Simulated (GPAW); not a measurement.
Wanted: an ASE script for a GPAW 26.7.0 run.

```yaml
Task: relaxation of cell and atoms
Functional: PBEsol
Dispersion: D4
Potentials_or_basis: PAW data sets generated in the run's folder for this functional
Cutoff: 600 eV
Basis: pw
k_mesh: 13 × 13 × 13
Occupations: fermi-dirac, width 0.05 eV
Spin: collinear spin, ferromagnetic start
Starting_moments: "[1.0] μB"
Maxiter: 150
Optimizer: BFGS
Fmax: 0.02 eV/Å
Max_steps: 60
Convergence: density=1e-05 forces=0.0001
```

Crystal: Ni.

```xyz
1
Lattice="-1.3837 1.3837 1.3837 1.3837 -1.3837 1.3837 1.3837 1.3837 -1.3837" Properties=species:S:1:pos:R:3 pbc="T T T"
Ni    0.0000    0.0000    0.0000
```

This isn't the form of Ni at room conditions, which is fcc.

One way to write it, as run:

run.py

```python
from ase import Atoms
from ase.calculators.mixing import SumCalculator
from ase.filters import FrechetCellFilter
from ase.io import write
from ase.optimize import BFGS
from dftd4.ase import DFTD4
from gpaw import GPAW, PW, setup_paths

setup_paths.insert(0, '.')

atoms = Atoms(['Ni'],
              cell=[[-1.38371547, 1.38371547, 1.38371547],
                    [1.38371547, -1.38371547, 1.38371547],
                    [1.38371547, 1.38371547, -1.38371547]],
              scaled_positions=[[0.0, 0.0, 0.0]],
              pbc=True)
atoms.set_initial_magnetic_moments([1.0])

calc = GPAW(mode=PW(600),
            xc='PBEsol',
            kpts={'size': (13, 13, 13), 'gamma': True},
            occupations={'name': 'fermi-dirac', 'width': 0.05},
            nbands=17,
            convergence={'density': 1e-05, 'forces': 0.0001},
            maxiter=150,
            txt='gpaw.txt')
atoms.calc = SumCalculator([calc, DFTD4(method='pbesol')])
opt = BFGS(FrechetCellFilter(atoms), trajectory='relax.traj', logfile='-')
done = opt.run(fmax=0.02, steps=60)
calc.write('gs.gpw')
write('result.traj', atoms)
print('Converged:', done)
print('Cell:', atoms.cell.cellpar().round(4))
print('Volume:', round(atoms.get_volume(), 4))
print(atoms.get_scaled_positions().round(5))
```

Potentials or basis: PAW data sets generated in the run's folder for this functional, pw.

Command:

```sh
$ gpaw-setup -f PBEsol Ni
$ OMP_NUM_THREADS=1 python run.py
```

Results of the run:

| Property | Result |
| --- | --- |
| Relaxed volume | 10.45 Å³/atom |
| Relaxed cell | a = 2.386 Å, b = 2.386 Å, c = 2.386 Å, α = 109.47°, β = 109.47°, γ = 109.47° |
| Space group after relaxing (to 0.05 Å) | Im-3m (No. 229) |
| Energy gained by relaxing | 1.4 meV/atom |
| Ionic steps | 3 |
| Pressure after relaxing | 0.0 GPa |
| Band gap on the k mesh | none (metal or under the smearing width) |
| Net moment | 0.57 μB per cell |
| Site moments | Ni +0.59 μB |
| Dispersion energy per atom | -0.272 eV |

Caveat: each step starts from the last one's moments, so a moment once lost doesn't come back; the stock nickel data set gives pressures a few GPa off other programs; the real-space grid changes only in steps as the cell moves; pairwise dispersion overbinds metals, which lowers pressure and volume.

It took 120 s on 1 thread of Intel(R) Xeon(R) Platinum 8175M CPU @ 2.50GHz (Skylake/Cascade Lake), with other jobs on the host, peak memory 0.17 GiB.
